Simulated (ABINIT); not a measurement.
Write the native input for ABINIT 10.8.3 (patched build) that does the following.

- Task: band structure
- Functional: PBEsol
- Potentials or basis: JTH PAW PBE v2.0
- Cutoff: 707 eV
- k mesh: 9 × 9 × 9
- Occupations: fermi-dirac, width 0.05 eV
- Spin: no spin polarisation
- Fine-grid cutoff: 1306.15 eV

YN:

```
Y N
1.0
     0.00000    2.64799    2.64799
     2.64799    0.00000    2.64799
     2.64799    2.64799    0.00000
Y N
1 1
Direct
  0.00000 0.00000 0.00000
  0.25000 0.25000 0.25000
```

The cell comes from a database or a generator and needn't be the stable form of this composition.

One way to write it, as run:

run.abi

```
# Datasets: ground state, then fixed potential
ndtset 2

# Pseudopotentials
pp_dirpath "./"
pseudos "Y.GGA_PBE-JTH.xml, N.GGA_PBE-JTH.xml"

# Structure
acell 3*1.0
rprim
     0.0000000000     5.0039815499     5.0039815499
     5.0039815499     0.0000000000     5.0039815499
     5.0039815499     5.0039815499     0.0000000000
ntypat 2
znucl 39 7
natom 2
typat 1 2
xred
     0.0000000000     0.0000000000     0.0000000000
     0.2500000000     0.2500000000     0.2500000000

# Plane-wave basis
ecut 26.0
pawecutdg 48.0
pawxcdev 0

# Exchange and correlation
ixc -116133

# Bands and occupations
occopt 3
tsmear 0.05 eV

# SCF cycle
nstep 100

# Output
iomode 3
prtwf 0
prteig 0
prtebands 0
enunit 1
prtden1 1

# Dataset 1
kptopt1 1
ngkpt1 9 9 9
nshiftk1 1
shiftk1 0.0 0.0 0.0
nband1 12
tolvrs1 1.0e-9

# Dataset 2: bands along G-X-W-K-G-L-U-W-L-K
iscf2 -2
getden2 1
nband2 18
nbdbuf2 4
tolwfr2 1.0e-11
kptopt2 -9
ndivsm2 6
prteig2 1
kptbounds2
     0.0000000000     0.0000000000     0.0000000000
     0.5000000000     0.0000000000     0.5000000000
     0.5000000000     0.2500000000     0.7500000000
     0.3750000000     0.3750000000     0.7500000000
     0.0000000000     0.0000000000     0.0000000000
     0.5000000000     0.5000000000     0.5000000000
     0.6250000000     0.2500000000     0.6250000000
     0.5000000000     0.2500000000     0.7500000000
     0.5000000000     0.5000000000     0.5000000000
     0.3750000000     0.3750000000     0.7500000000
```

Potentials or basis: JTH PAW PBE v2.0.

Run with:

```bash
$ abinit run.abi > log 2>&1
```

Results of the run:

```json
{
 "Pressure": "-4.5 GPa",
 "Band gap on the k mesh": "2.00 eV, indirect (least direct gap 2.25 eV)",
 "Band gap along the path": "1.94 eV, indirect (least direct gap 2.12 eV)",
 "Valence electrons inside the program's atomic spheres": "Y 8.12; N 2.47"
}
```

Caveat: the PAW data sets were made with another functional, which shifts forces and pressure a little.

Run time: 34 s on 1 thread of AMD EPYC 9R45 96-Core Processor (Zen 5), with other jobs on the host, peak memory 0.15 GiB.
